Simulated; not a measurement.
HfTe2:

```
Hf Te
1.0
     3.99240    0.00000    0.00000
    -1.99620    3.45752    0.00000
     0.00000    0.00000    7.03236
Hf Te
1 2
Direct
  0.00000 0.00000 0.00000
  0.66667 0.33333 0.75270
  0.33333 0.66667 0.24730
```

The cell is a database's computed one.

A run of the program on this cell left the log below. Logs are shortened: lines on timing, memory, paths and dates and some standing lists are left out, and cuts for length are marked.

```text
Warning: RAYON_NUM_THREADS=2 ignored (pool sized by the plan → 2); use --threads N
Engine: dft, aarch64-unknown-linux-gnu
Pseudopotentials: kind: paw
Pseudopotential: Hf, paw, valence charge 26, recommended cutoff 420 eV (normal), Hf.paw
Pseudopotential: Te, paw, valence charge 16, recommended cutoff 420 eV (normal), Te.paw
Functional definition: PBE
  parameter kappa = 0.804
  parameter beta = 0.06672455060314922
  exchange = pbe_x(kappa = kappa, mu = beta*pi^2/3)
  correlation = pbe_c(beta = beta)
Crystal: 3 atoms, lattice volume = 97.073 Å³
Basis set: ecut = 420 eV, 1943 PW (Γ), exchange–correlation on 54×54×96 points (8 copies of the dense FFT grid, shifted against one another)
Bands: 35, of which v1, the nominal top of the filled ones, is band 29 counted from 1 (28 counted from 0)
Symmetry: 12 space group operations
Space group: P-3m1 (ITA 164), of the structure as read, at distance tolerance 4.6e-5 Å
k-points: 35 of 256
Non-local potential: Hf, projectors of the file, l = 0: 3, l = 1: 2, l = 2: 2, l = 3: 3
Non-local potential: Te, projectors of the file, l = 0: 2, l = 1: 2, l = 2: 2, l = 3: 2
PAW form: soft (Blöchl's): semilocal exchange-correlation on the pseudo side does not see the compensation charge
PAW one-centre angular grid: Hf, 590 points (default); XC on 64 Gauss nodes
PAW one-centre angular grid: Te, 590 points (default); XC on 64 Gauss nodes
Initial density: superposition of atomic densities (neutral atoms: chi_scale 0, normalization atom), corrected by the library's trained network
Initial wavefunctions: pseudopotential atomic-orbital guess
Functional: x = pbe(κ = 0.804, μ = 0.2195149727645171), c = pbe(β = 0.06672455060314922)
SCF iter   1: F=—  HF=-29683.750175 eV  |F-HF|=—  |Δ(HF+E_count)|=         —  Δρ=1.20e-3  dr2=1.18e-3  ethr=1.77e-3  ⟨swp⟩=6.3  Hψ=4797  notcnv=0
preconditioner: auto → LDOS  [insulator: Δε(μ)=0.123 eV  Ē_g=11.450 eV  σ=0.050 eV  W_gap=0.53  n_scr=22 (ndim 8)  ℏωp=20.6 eV  f_vac=0.110  D(μ)=0.74/eV (n_scr^D=2)  ε∞_Penn≈4.3  β→1.0]
SCF iter   2: F=—  HF=-29683.750998 eV  |F-HF|=—  |Δ(HF+E_count)|=   8.23e-4  Δρ=4.91e-4  dr2=5.87e-4  ethr=2.04e-6  ⟨swp⟩=2.9  Hψ=2713  notcnv=0  defer=16
SCF iter   3: F=—  HF=-29683.750859 eV  |F-HF|=—  |Δ(HF+E_count)|=   1.38e-4  Δρ=2.45e-4  dr2=1.50e-4  ethr=1.01e-6  ⟨swp⟩=2.0  Hψ=2176  notcnv=0  defer=16
SCF iter   4: F=—  HF=-29683.750835 eV  |F-HF|=—  |Δ(HF+E_count)|=   2.47e-5  Δρ=7.05e-5  dr2=7.84e-6  ethr=2.58e-7  ⟨swp⟩=2.0  Hψ=1915  notcnv=0  defer=16
SCF iter   5: F=—  HF=-29683.750817 eV  |F-HF|=—  |Δ(HF+E_count)|=   1.73e-5  Δρ=1.27e-5  dr2=7.08e-7  ethr=1.35e-8  ⟨swp⟩=2.0  Hψ=2172  notcnv=0  defer=16
SCF iter   6: F=-29683.750817 eV  HF=-29683.750817 eV  |F-HF|=1.12e-9  |Δ(HF+E_count)|=   2.95e-8  Δρ=4.18e-6  dr2=2.38e-8  ethr=1.72e-10  ⟨swp⟩=6.9  Hψ=5233  notcnv=0
SCF 1 converged in 6 iterations: F = -29683.750817 eV  dr2 = 2.38e-8
  greatest PAW one-centre occupation: 0.998 electrons in one spin orbital (limit 2), on the Hf atom at site 0 (counted from 0), in its partial waves of l = 0
SCF converged after 6 iterations
Free energy (F): -29683.750817 eV
Harris-Foulkes:  -29683.750817 eV  (|F-HF|=1.12e-9)
Internal energy: -29683.744832 eV  (E = F + TS)
E sigma→0 (E₀):  -29683.747825 eV
Entropy (-TS):   -0.005985 eV (-1.995 meV/atom)
Fermi energy:    10.194753 eV
--- Per-component energies (eV) ---
  E_band       = -707.386323
  E_kinetic    = 781.277079
  E_local      = -10685.155082  (includes V_loc(G=0)·N_el)
  E_nonlocal   = -1864.481946
  E_hartree    = 5434.527550
  E_xc         = -547.579363
  E_vxc        = -473.143377  (∫ρ·V_xc dr)
  E_paw        = -16251.604461  (= ΣΔE_a)
  E_vpaw       = 665.055060  (= ΣTr[D̂ρ^β])
  E_aug_tail   = -0.000359  (compensation charges beyond the density's cutoff)
  E_ewald      = -6550.728250
  E_smearing   = -0.005985  (= −TS)
  E_closure    = 0.000000  (closes the sum)
  Σ components = -29683.750817   (vs F -29683.750817, Δ=0.00e0)
--- Forces (eV/Å), atoms counted from 1 ---
  atom   1  Hf     0.00000000    -0.00000000     0.00000000
  atom   2  Te     0.00000000    -0.00000000    -0.22235460
  atom   3  Te    -0.00000000     0.00000000     0.22235460
  max |Σ_I F_I| component: 1.16e-18 eV/Å
--- Stress (GPa, compression-positive) ---
        0.292945      -0.000000      -0.000000
       -0.000000       0.292945       0.000000
       -0.000000       0.000000       1.480239
  P = ⅓ Tr σ = 0.6887 GPa (6.887 kbar)
--- Band table (eV; the first three rows and the last of 35) ---
  k-point 0: bands = ["-52.7637", "-26.1957", "-26.1957", "-26.1923", "-26.1923", "-26.1743", "-26.1743", "-26.1733", "-26.1733", "-26.1637", "-26.1628", "-21.3772", "-21.3696", "-21.3696", "-2.7568", "-2.7361", "-2.7341", "-2.7221", "-2.7221", "-2.7166", "-2.7166", "-1.8821", "-0.5880", "5.2446", "7.9876", "7.9876", "9.9573", "10.4864", "10.4864", "11.0492", "11.0691", "11.0691", "14.1744", "14.1744", "14.3336"]
  k-point 1: bands = ["-52.7637", "-26.1959", "-26.1959", "-26.1921", "-26.1921", "-26.1742", "-26.1742", "-26.1733", "-26.1733", "-26.1636", "-26.1629", "-21.3772", "-21.3696", "-21.3696", "-2.7570", "-2.7364", "-2.7341", "-2.7221", "-2.7221", "-2.7166", "-2.7166", "-1.8017", "-0.7317", "5.6448", "8.0045", "8.0045", "8.9444", "10.4205", "10.4205", "11.0625", "11.0625", "11.3940", "14.3285", "14.3285", "14.6412"]
  k-point 2: bands = ["-52.7637", "-26.1960", "-26.1960", "-26.1919", "-26.1919", "-26.1741", "-26.1741", "-26.1734", "-26.1734", "-26.1633", "-26.1632", "-21.3772", "-21.3696", "-21.3696", "-2.7572", "-2.7368", "-2.7341", "-2.7221", "-2.7221", "-2.7166", "-2.7166", "-1.6974", "-0.8959", "6.2452", "7.9947", "8.0220", "8.0220", "10.3566", "10.3566", "11.0556", "11.0556", "11.5198", "14.4933", "14.4933", "14.7745"]
  k-point 34: bands = ["-52.7622", "-26.1952", "-26.1918", "-26.1907", "-26.1900", "-26.1752", "-26.1751", "-26.1738", "-26.1734", "-26.1606", "-26.1605", "-21.4245", "-21.4055", "-21.3547", "-2.7472", "-2.7438", "-2.7268", "-2.7243", "-2.7231", "-2.7200", "-2.7164", "-0.3718", "-0.2676", "5.7353", "6.3957", "6.8241", "7.5138", "8.0862", "8.3222", "11.3695", "12.1315", "12.2535", "13.9094", "14.8085", "15.6222"]
```

**Question.** Write the input and the command behind it.

**Answer.** Single point with PBE, no spin polarisation. The files as run (others can give the same):

input.yaml
```yaml
crystal:
  lattice:
    - [3.9924001523, 0.0, 0.0]
    - [-1.9962000762, 3.457519954, 0.0]
    - [0.0, 0.0, 7.03236271]
  atoms:
    - { symbol: Hf, position: [0.0, 0.0, 0.0] }
    - { symbol: Te, position: [0.6666666667, 0.3333333333, 0.75269935] }
    - { symbol: Te, position: [0.3333333333, 0.6666666667, 0.24730065] }
hamiltonian:
  xc: pbe
  pseudopotentials: { kind: paw }
kpoints:
  mp_grid: { grid: [8, 8, 4] }
scf:
  occupations: { method: fermi_dirac, width: 0.05 }
output:
  forces: true
  stress: true
  eigenvalues: true
```

Potentials or basis: built-in PAW.
Run with:
```console
$ dft run input.yaml --threads 2 --pin off --max-ram 5120MiB --backend cpu --events-out ev --progress --plain --runs-dir out
```

Caveat: this functional lacks dispersion, which binds the layers, so the pressure and a relaxed spacing across them are unreliable.
